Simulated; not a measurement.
**Na3RhN6O12: field gradients at two levels of theory**

Cell: an entry of the Crystallography Open Database (COD) whose atoms were relaxed with PBE, the cell held.

Space group R-3m:H (No. 166); a = 7.9601, c = 14.8191 Å, γ = 120.00°.

| site | Wyckoff | site symmetry | x | y | z |
| --- | --- | --- | --- | --- | --- |
| Na1 | 3b | -3m | 0.0000 | 0.0000 | 0.5000 |
| Na2 | 6c | 3m | 0.0000 | 0.0000 | 0.2663 |
| Rh | 3a | -3m | 0.0000 | 0.0000 | 0.0000 |
| N | 18h | .m | 0.7928 | 0.5857 | 0.4104 |
| O11 | 18h | .m | 0.7914 | 0.5828 | 0.4938 |
| O17 | 18h | .m | 0.8725 | 0.7449 | 0.3708 |

One atom of each set is listed; the run and its k-mesh use a cell of 22 atoms with edges of 6.75, 6.75, 6.75 Å.

First run. Level of theory: DFT, PBE, plane waves and PAW, scalar-relativistic, 420 eV cutoff, Γ-centred 4×4×4 k-points, Fermi–Dirac smearing 0.02 eV.

```tsv
site	V_zz (10²¹ V/m²)	η
Na1	-0.29	0.00
Na2	-0.82	0.00
Rh	-0.66	0.00
N	-6.49	0.03
O11	-19.53	0.64
O17	-19.54	0.73
```

Second run. The same atoms and settings, except that the functional is r2SCAN and the cutoff is 500 eV.

(1) What does the second run give?

Results:

(1) 

```
site    V_zz     η  change of V_zz
 Na1   -0.36  0.00           -0.07
 Na2   -0.81  0.00           +0.01
  Rh  -0.054  0.00           +0.61
   N   -7.05  0.17           -0.56
 O11   -20.4  0.63           -0.91
 O17   -20.3  0.73           -0.74
```

The largest change of V_zz is on O11, from -19.53 to -20.4. In per cent, |V_zz| changes by -1 on Na, -92 on Rh, +9 on N, +4 to +5 on O (all sites that start above 0.5).

Without spin–orbit coupling (the program notes it for Rh) the gradients can shift by some per cent, and by up to a factor of two, as the program warns. With these PAW files V_zz is typically within 2 to 3 % of all-electron values, but misses above 10 % occur on Rh.
For the second run: The largest force is 0.6 eV/Å, so the atoms aren't at the calculated equilibrium and relaxing them would move these values.

Run times: of two timed runs behind this (inputs of 22 atoms), the shorter took 56 s of wall time and the longer 70 s, on one thread of Arm Neoverse V2. Launch command: `dft run input.yaml --threads 1 --pin off --max-ram 3072MiB --backend cpu --events-out ev --progress --plain --runs-dir out`. The hosts were shared, so the times are rough. The program was a development build.
